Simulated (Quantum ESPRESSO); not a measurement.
# Ta3W4 in Quantum ESPRESSO: work function with PBE

Aim: the work function of Ta3W4 with PBE.

Program: Quantum ESPRESSO 7.5. These are calculated values, not measurements. Logs are shortened: lines on timing, memory, paths and dates and some standing lists are left out, and cuts for length are marked.

**1. Starting point**

The cell holds a slab with vacuum, 7 atoms: a = 2.816 Å, b = 2.816 Å, c = 28.564 Å, α = 90.00°, β = 90.00°, γ = 110.04°.

**2. Work function, PBE**

File pw.in:

```
&CONTROL
  calculation = 'scf'
  prefix = 'pwscf'
  outdir = './tmp'
  pseudo_dir = './pseudo'
  tprnfor = .true.
  disk_io = 'low'
/
&SYSTEM
  ibrav = 0
  celldm(1) = 8
  nat = 7
  ntyp = 2
  ecutwfc = 74
  nbnd = 61
  occupations = 'smearing'
  smearing = 'fd'
  degauss = 0.00367493
/
&ELECTRONS
  conv_thr = 7d-09
  electron_maxstep = 150
  mixing_beta = 0.3
  mixing_mode = 'local-TF'
/
ATOMIC_SPECIES
W    183.8400 W.upf
Ta   180.9479 Ta.upf
CELL_PARAMETERS alat
  0.6650964523937   0.0000000000000   0.0000000000000
 -0.2279373838220   0.6248182456067   0.0000000000000
  0.0000000000000   0.0000000000000   6.7473132443802
ATOMIC_POSITIONS crystal
W      0.5000000000    0.5000000000    0.2625664732
Ta     0.0000000000    0.0000000000    0.3417109821
W      0.5000000000    0.5000000000    0.4208554911
Ta     0.0000000000    0.0000000000    0.5000000000
W      0.5000000000    0.5000000000    0.5791445089
Ta     0.0000000000    0.0000000000    0.6582890179
W      0.5000000000    0.5000000000    0.7374335268
K_POINTS automatic
10 10 1 0 0 0
```

File pp_density.in:

```
&INPUTPP
  prefix = 'pwscf'
  outdir = './tmp'
  filplot = 'density.dat'
  plot_num = 0
/
&PLOT
  nfile = 1
  filepp(1) = 'density.dat'
  iflag = 3
  output_format = 6
  fileout = 'density.cube'
/
```

File pp_potential.in:

```
&INPUTPP
  prefix = 'pwscf'
  outdir = './tmp'
  filplot = 'potential.dat'
  plot_num = 11
/
&PLOT
  nfile = 1
  filepp(1) = 'potential.dat'
  iflag = 3
  output_format = 6
  fileout = 'potential.cube'
/
```

File pp_elf.in:

```
&INPUTPP
  prefix = 'pwscf'
  outdir = './tmp'
  filplot = 'elf.dat'
  plot_num = 8
/
&PLOT
  nfile = 1
  filepp(1) = 'elf.dat'
  iflag = 3
  output_format = 6
  fileout = 'elf.cube'
/
```

Potentials or basis: PseudoDojo 0.4.1 SR PBE standard.

Run with:

```
OMP_NUM_THREADS=1 mpirun -n 2 pw.x -nk 2 -in pw.in > pw.out
OMP_NUM_THREADS=1 mpirun -n 1 pp.x -in pp_density.in > pp_density.out
OMP_NUM_THREADS=1 mpirun -n 1 pp.x -in pp_potential.in > pp_potential.out
OMP_NUM_THREADS=1 mpirun -n 1 pp.x -in pp_elf.in > pp_elf.out
```

pw.out:

```text
This program is part of the open-source Quantum ESPRESSO suite
     for quantum simulation of materials; please cite
[... 6 lines left out ...]
     using ibrav=0 with symmetry is DISCOURAGED, use correct ibrav instead

     K-points division:     npool     =       2
     Subspace diagonalization in iterative solution of the eigenvalue problem:
     a serial algorithm will be used

     G-vector sticks info
     --------------------
     sticks:   dense  smooth     PW     G-vecs:    dense   smooth      PW
     Sum         623     623    201               123581   123581   21689

     Using Slab Decomposition

     bravais-lattice index     =            0
     lattice parameter (alat)  =       8.0000  a.u.
     unit-cell volume          =    1435.6189 (a.u.)^3
     number of atoms/cell      =            7
     number of atomic types    =            2
     number of electrons       =        95.00
     number of Kohn-Sham states=           61
     kinetic-energy cutoff     =      74.0000  Ry
     charge density cutoff     =     296.0000  Ry
     scf convergence threshold =      7.0E-09
     mixing beta               =       0.3000
     number of iterations used =            8  local-TF  mixing
     Exchange-correlation= PBE
                           (   1   4   3   4   0   0   0)

     celldm(1)=   8.000000  celldm(2)=   0.000000  celldm(3)=   0.000000
     celldm(4)=   0.000000  celldm(5)=   0.000000  celldm(6)=   0.000000

     crystal axes: (cart. coord. in units of alat)
               a(1) = (   0.665096   0.000000   0.000000 )
               a(2) = (  -0.227937   0.624818   0.000000 )
               a(3) = (   0.000000   0.000000   6.747313 )

     reciprocal axes: (cart. coord. in units 2 pi/alat)
               b(1) = (  1.503541  0.548501 -0.000000 )
               b(2) = (  0.000000  1.600465  0.000000 )
               b(3) = (  0.000000 -0.000000  0.148207 )

     PseudoPot. # 1 for W  read from file:
     W.upf
     Pseudo is Norm-conserving + core correction, Zval = 14.0
     Generated using ONCVPSP code by D. R. Hamann
     Using radial grid of 1396 points,  8 beta functions with:
                l(1) =   0
                l(2) =   0
                l(3) =   1
                l(4) =   1
                l(5) =   2
                l(6) =   2
                l(7) =   3
                l(8) =   3

     PseudoPot. # 2 for Ta read from file:
     Ta.upf
     Pseudo is Norm-conserving + core correction, Zval = 13.0
     Generated using ONCVPSP code by D. R. Hamann
     Using radial grid of 1450 points,  8 beta functions with:
                l(1) =   0
                l(2) =   0
                l(3) =   1
                l(4) =   1
                l(5) =   2
                l(6) =   2
                l(7) =   3
                l(8) =   3

     atomic species   valence    mass     pseudopotential
     W                14.00   183.84000     W ( 1.00)
     Ta               13.00   180.94790     Ta( 1.00)

      4 Sym. Ops., with inversion, found

   Cartesian axes

     site n.     atom                  positions (alat units)
         1        W      tau(   1) = (   0.2185795   0.3124091   1.7716182  )
         2        Ta     tau(   2) = (   0.0000000   0.0000000   2.3056310  )
         3        W      tau(   3) = (   0.2185795   0.3124091   2.8396438  )
         4        Ta     tau(   4) = (   0.0000000   0.0000000   3.3736566  )
         5        W      tau(   5) = (   0.2185795   0.3124091   3.9076694  )
         6        Ta     tau(   6) = (   0.0000000   0.0000000   4.4416822  )
         7        W      tau(   7) = (   0.2185795   0.3124091   4.9756950  )

     number of k points=    52  Fermi-Dirac smearing, width (Ry)=  0.0037
                       cart. coord. in units 2pi/alat
        k(    1) = (   0.0000000   0.0000000   0.0000000), wk =   0.0200000
        k(    2) = (   0.0000000   0.1600465   0.0000000), wk =   0.0400000
        k(    3) = (   0.0000000   0.3200931   0.0000000), wk =   0.0400000
        k(    4) = (   0.0000000   0.4801396   0.0000000), wk =   0.0400000
        k(    5) = (   0.0000000   0.6401862   0.0000000), wk =   0.0400000
        k(    6) = (   0.0000000  -0.8002327   0.0000000), wk =   0.0200000
[... 44 lines left out ...]
        k(   51) = (  -0.7517707   0.3659358   0.0000000), wk =   0.0400000
        k(   52) = (  -0.7517707  -1.0744831   0.0000000), wk =   0.0200000

     Dense  grid:   123581 G-vectors     FFT dimensions: (  30,  30, 300)

     Initial potential from superposition of free atoms

     starting charge      94.9952, renormalised to      95.0000

     negative rho (up, down):  2.111E-05 0.000E+00
     Starting wfcs are   70 randomized atomic wfcs

     Self-consistent Calculation

     iteration #  1     ecut=    74.00 Ry     beta= 0.30
     Davidson diagonalization with overlap
     ethr =  1.00E-02,  avg # of iterations =  2.6

     total energy              =    -997.33117214 Ry
     estimated scf accuracy    <       5.82205697 Ry

     iteration #  2     ecut=    74.00 Ry     beta= 0.30
     Davidson diagonalization with overlap
     ethr =  6.13E-03,  avg # of iterations =  1.0
[... 57 lines left out ...]
     negative rho (up, down):  2.482E-03 0.000E+00

     total energy              =    -997.25757915 Ry
     estimated scf accuracy    <       0.00704836 Ry

     iteration # 11     ecut=    74.00 Ry     beta= 0.30
     Davidson diagonalization with overlap
     c_bands:  1 eigenvalues not converged
     ethr =  7.42E-06,  avg # of iterations =  2.7

     negative rho (up, down):  5.396E-03 0.000E+00

     total energy              =    -997.25736094 Ry
     estimated scf accuracy    <       0.00155236 Ry

     iteration # 12     ecut=    74.00 Ry     beta= 0.30
     Davidson diagonalization with overlap
     ethr =  1.63E-06,  avg # of iterations =  5.4
[... 66 lines left out ...]
     total energy              =    -997.25767329 Ry
     estimated scf accuracy    <       0.00000005 Ry

     iteration # 20     ecut=    74.00 Ry     beta= 0.30
     Davidson diagonalization with overlap
     ethr =  5.60E-11,  avg # of iterations =  3.5

     End of self-consistent calculation

          k = 0.0000 0.0000 0.0000 ( 15453 PWs)   bands (ev):

   -64.5918 -64.5918 -64.2578 -64.2576 -57.9840 -57.9840 -57.8085 -28.9156
   -28.9155 -28.5700 -28.5313 -28.4359 -28.4359 -28.2280 -28.2280 -28.1816
   -28.1779 -28.0041 -28.0040 -24.5473 -24.5344 -24.3545 -24.1008 -24.1006
   -23.9366 -23.9049 -23.9049 -23.7235   0.9137   1.4295   2.2739   3.0231
     3.8919   4.1471   4.2057   6.9778   7.1414   7.4229   7.5916   8.1656
     8.2749   8.7263   8.8564   9.0485   9.1101   9.2001   9.2140   9.3099
     9.4133   9.7231   9.8482  10.5246  10.5951  11.2207  11.2824  11.3235
    11.6390  11.9164  12.0365  12.0604  12.1101
[... 487 lines left out ...]
   -64.5469 -64.5469 -64.2118 -64.2117 -57.9158 -57.9158 -57.7403 -28.9695
   -28.9695 -28.8274 -28.8274 -28.7503 -28.7404 -28.4546 -28.4493 -28.4006
   -28.4006 -28.1664 -28.1646 -24.8681 -24.8675 -24.6960 -24.4318 -24.4308
   -24.2646 -24.0999 -24.0992 -23.9270   4.3897   4.4575   4.5935   4.8129
     5.2688   5.7824   6.2993   7.1257   7.2678   7.2686   7.3936   7.4043
     7.5205   7.6180   7.6992   7.8543   8.0618   8.2003   8.4694   8.5392
     8.7723  10.8804  10.9009  11.3686  11.4388  11.9136  11.9697  12.2500
    12.4398  12.6173  12.8588  13.4780  13.5779

          k =-0.7518-0.2743 0.0000 ( 15434 PWs)   bands (ev):

   -64.5447 -64.5447 -64.2094 -64.2094 -57.9122 -57.9122 -57.7366 -29.0649
   -29.0649 -28.8519 -28.8367 -28.8211 -28.8211 -28.4555 -28.4323 -28.3562
   -28.3562 -28.1243 -28.1197 -24.9928 -24.9897 -24.8169 -24.4317 -24.4280
   -24.2573 -24.0408 -24.0407 -23.8670   4.2443   4.3741   4.6389   4.7314
     5.2038   5.3622   5.4030   6.8003   6.9586   7.0401   7.1695   7.2490
     7.2524   7.3049   8.0924   8.5679   8.9179   9.3610  10.0810  10.2421
    10.5719  11.4730  11.6079  11.8694  12.0864  12.1483  12.3160  12.3576
    12.3774  12.4837  12.7252  13.2780  13.8385

          k =-0.7518-0.1142 0.0000 ( 15448 PWs)   bands (ev):

   -64.5414 -64.5414 -64.2061 -64.2060 -57.9073 -57.9073 -57.7317 -29.0493
   -29.0493 -28.8355 -28.8231 -28.8149 -28.8141 -28.4476 -28.4289 -28.4153
   -28.4149 -28.1837 -28.1798 -24.9738 -24.9717 -24.7993 -24.4226 -24.4200
   -24.2508 -24.1210 -24.1206 -23.9478   4.5326   4.6360   4.9186   4.9704
     5.5289   5.5525   5.8172   6.9311   6.9671   6.9976   7.1675   7.3361
     7.6093   7.6821   7.7605   8.2901   8.4764   8.7775   9.2926   9.5771
     9.5855  10.8727  10.8953  11.3085  11.5142  12.2821  12.3578  12.5215
    12.6910  12.8468  13.0524  13.5785  13.8806

          k =-0.7518 0.0458 0.0000 ( 15424 PWs)   bands (ev):

   -64.5329 -64.5329 -64.1974 -64.1974 -57.8945 -57.8945 -57.7190 -29.0129
   -29.0129 -28.8039 -28.8025 -28.7927 -28.7866 -28.5638 -28.5638 -28.4261
   -28.4176 -28.3307 -28.3281 -24.9343 -24.9339 -24.7610 -24.3999 -24.3997
   -24.3177 -24.3158 -24.2298 -24.1444   5.2523   5.2852   5.4524   5.4839
     5.7562   5.9609   6.4012   6.7062   6.9841   7.0373   7.2665   7.3334
     7.3382   7.6077   7.9252   8.0668   8.3064   8.3675   8.4480   8.7203
     8.9142  10.0790  10.1201  11.0006  11.0681  11.8186  12.0591  12.4927
    12.7484  13.1676  13.3215  13.7979  14.1087

          k =-0.7518 0.2059 0.0000 ( 15407 PWs)   bands (ev):

   -64.5223 -64.5223 -64.1867 -64.1866 -57.8787 -57.8787 -57.7031 -28.9931
   -28.9931 -28.7847 -28.7846 -28.7758 -28.7755 -28.7162 -28.7162 -28.4771
   -28.4762 -28.4034 -28.3989 -24.9331 -24.9330 -24.7562 -24.5006 -24.4996
   -24.3794 -24.3745 -24.3280 -24.2053   5.1574   5.4409   5.5140   5.5770
     5.7771   5.8591   5.9104   6.1834   6.5570   6.6118   6.7445   6.9951
     7.0816   7.3036   8.2109   8.2921   8.4921   9.1484   9.1935   9.2369
    10.0681  10.8292  10.9112  11.2951  11.6655  11.9752  12.0560  12.6105
    12.6571  13.3692  13.3774  13.6465  14.0898

          k =-0.7518 0.3659 0.0000 ( 15439 PWs)   bands (ev):

   -64.5137 -64.5137 -64.1780 -64.1779 -57.8658 -57.8658 -57.6903 -29.0381
   -29.0381 -28.8305 -28.8276 -28.7744 -28.7744 -28.7684 -28.7684 -28.5282
   -28.5254 -28.3928 -28.3779 -25.0121 -25.0120 -24.8325 -24.5609 -24.5607
   -24.3995 -24.3560 -24.3509 -24.1832   4.5406   4.9720   5.0007   5.0431
     5.3495   5.3527   5.5600   5.7927   5.8880   6.0136   6.6896   7.0578
     7.4709   7.7089   8.3462   8.9126   9.0174   9.7074  10.3186  10.3432
    10.6514  11.3956  11.6466  11.9261  12.3459  12.8170  13.0182  13.3869
    13.5128  13.8440  13.8955  14.1154  14.7450

          k =-0.7518-1.0745 0.0000 ( 15492 PWs)   bands (ev):

   -64.5104 -64.5104 -64.1747 -64.1746 -57.8609 -57.8609 -57.6853 -29.0740
   -29.0740 -28.8677 -28.8643 -28.7768 -28.7768 -28.7630 -28.7630 -28.5303
   -28.5252 -28.3887 -28.3699 -25.0616 -25.0615 -24.8818 -24.5631 -24.5627
   -24.3988 -24.3494 -24.3457 -24.1743   4.3065   4.7527   4.7944   4.8099
     5.0934   5.1964   5.3186   5.5148   5.6159   5.9213   6.6726   7.0641
     7.6018   7.9886   8.5511   9.2906   9.4046  10.0028  10.4442  10.8450
    11.1681  11.3090  11.4623  11.6056  12.2371  13.0043  13.1486  14.4270
    14.5912  14.7037  14.7070  14.8014  14.8536

     the Fermi energy is     9.1721 ev

!    total energy              =    -997.25767353 Ry
     estimated scf accuracy    <          4.1E-09 Ry
     smearing contrib. (-TS)   =      -0.00368748 Ry
     internal energy E=F+TS    =    -997.25398605 Ry

     The total energy is F=E-TS. E is the sum of the following terms:
     one-electron contribution =   -7768.07226694 Ry
     hartree contribution      =    3896.73977851 Ry
     xc contribution           =    -221.12594789 Ry
     ewald contribution        =    3095.20445027 Ry

     convergence has been achieved in  20 iterations

     Forces acting on atoms (cartesian axes, Ry/au):

     atom    1 type  1   force =     0.00000000    0.00000000    0.01525572
     atom    2 type  2   force =     0.00000000    0.00000000   -0.02273942
     atom    3 type  1   force =     0.00000000    0.00000000    0.00284267
     atom    4 type  2   force =     0.00000000    0.00000000    0.00000000
     atom    5 type  1   force =     0.00000000    0.00000000   -0.00284267
     atom    6 type  2   force =     0.00000000    0.00000000    0.02273942
     atom    7 type  1   force =     0.00000000    0.00000000   -0.01525572

     Total force =     0.038933     Total SCF correction =     0.000198

=------------------------------------------------------------------------------=
   JOB DONE.
=------------------------------------------------------------------------------=
```

Run time: 14 min. Hardware: 2 MPI ranks of Arm Neoverse V2, shared host; peak memory 1.2 GiB.

What came out:

- Free energy: -13568.3819 eV
- Largest force: 0.585 eV/Å
- Band gap on the k mesh: none (metal or under the smearing width)
- Work function of the upper face: 4.83 eV
- Work function of the lower face: 4.83 eV

Forces in eV/Å, atoms in the order of the input:
```
W    0.000  0.000  0.392
Ta   0.000  0.000 -0.585
W    0.000  0.000  0.073
Ta   0.000  0.000  0.000
W    0.000  0.000 -0.073
Ta   0.000  0.000  0.585
W    0.000  0.000 -0.392
```

Levels at points of the mesh, in eV from the Fermi level:
| k point | band 46 | band 47 | band 48 | band 49 | band 50 | band 51 |
| --- | --- | --- | --- | --- | --- | --- |
| (0.00, 0.00, 0.00) | 0.03 | 0.04 | 0.14 | 0.24 | 0.55 | 0.68 |
| (0.00, -0.50, 0.00) | 0.19 | 0.91 | 1.07 | 1.40 | 2.30 | 2.44 |
| (-0.50, 0.00, 0.00) | 0.19 | 0.91 | 1.07 | 1.40 | 2.30 | 2.44 |
| (-0.50, -0.50, 0.00) | 0.83 | 1.27 | 1.67 | 2.00 | 2.14 | 2.29 |
